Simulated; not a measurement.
# What DFT gives for Ta₃Sn

```
Sn Ta
1.0
     5.25723    0.00000    0.00000
     0.00000    5.25723    0.00000
     0.00000    0.00000    5.25723
Sn Ta
2 6
Direct
  0.00000 0.00000 0.00000
  0.50000 0.50000 0.50000
  0.25000 0.00000 0.50000
  0.50000 0.75000 0.00000
  0.75000 0.00000 0.50000
  0.50000 0.25000 0.00000
  0.00000 0.50000 0.75000
  0.00000 0.50000 0.25000
```

Method: PBE, no spin polarisation; PAW, plane waves to 420 eV, 5×5×5 Γ-centred mesh, gaussian occupations (width 0.0126 eV), atoms fixed.

(1) Is it stable against the elements?

(2) How is the charge shared?

(3) Metal or insulator?

(4) What does the stress say?

Origin: a database entry at a rescaled volume. Caveats: many states at the Fermi level without spin polarisation, so a magnetic state may lie lower.

## Answers

(1) -0.02 eV an atom against the elements' usual phases (free molecules for gases, crystals otherwise, with no correction for O₂ or N₂), too near zero to call. Relaxing would lower it.

(2) Bader charges in e: Ta +0.25, Sn -0.75. In the mean Ta gives up most and Sn takes most.

(3) It is a metal, with about 9.4 states/eV a cell as the mean within 0.25 eV of the Fermi level, mostly Ta d (86 %).

(4) The pressure is 6.9 GPa (compression positive), so with the atoms held at these fractions the cell would first expand.

The run behind this (8 atoms in its input) took 76 s on one thread (processor not recorded). The program was a development build.
